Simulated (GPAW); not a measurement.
The system is WC.

```xyz
2
Lattice="3.1009 0.0000 0.0000 1.5505 2.6855 0.0000 1.5505 0.8952 2.5319" Properties=species:S:1:pos:R:3 pbc="T T T"
W     4.6190    2.7040    0.0614
C     3.1334    1.7718    1.2046
```

The cell comes from a database or a generator and needn't be the stable form of this composition.

The cell isn't the ideal one: all atoms moved at random, sigma 0.1 Å a component.

- Program: GPAW 26.7.0
- Task: relaxation of cell and atoms
- Functional: PBE
- Dispersion: D3(BJ)
- Potentials or basis: GPAW PAW data sets (gpaw-data 1.2.1), other valence
- Cutoff: 800 eV
- Basis: pw
- k mesh: 7 × 7 × 7
- Occupations: fermi-dirac, width 0.05 eV
- Spin: no spin polarisation

At the start: pressure 6.7 GPa; volume 10.54 Å³/atom.

**Question.** Where does the relaxation end?

**Answer.** Over 9 steps the energy falls by 45.2 meV/atom and the volume is 10.63 Å³/atom (+0.8 %); space group Fm-3m (No. 225, to 0.05 Å).

The path:
```
step  energy change (eV)  largest force (eV/Å)  pressure (GPa)  volume (Å³)
   1              0.0000                1.2458            6.68        21.08
   2             -0.0435                0.8385            1.40        21.28
   3             -0.0816                0.3170           -2.78        21.43
   4             -0.0892                0.0345           -2.16        21.37
   5             -0.0901                0.0151           -0.97        21.31
   6             -0.0904                0.0150            0.01        21.25
   7             -0.0905                0.0030            0.15        21.24
   8             -0.0905                0.0022            0.10        21.25
   9             -0.0905                0.0018            0.02        21.25
```

Final structure:
```
CELL_PARAMETERS angstrom
3.10913 0.00021 0.00021
1.55475 2.69291 0.00000
1.55480 0.89761 2.53828
ATOMIC_POSITIONS crystal
W 0.99997 0.00000 0.00004
C 0.50003 0.50000 0.49996
```

Caveat: the real-space grid changes only in steps as the cell moves; pairwise dispersion overbinds metals, which lowers pressure and volume.

Cost: the PBE+D3(BJ) cell relaxation behind this (2 atoms in its input) took 7.5 min of wall time on one thread of Arm Neoverse V1. The host was shared, so the time is rough.
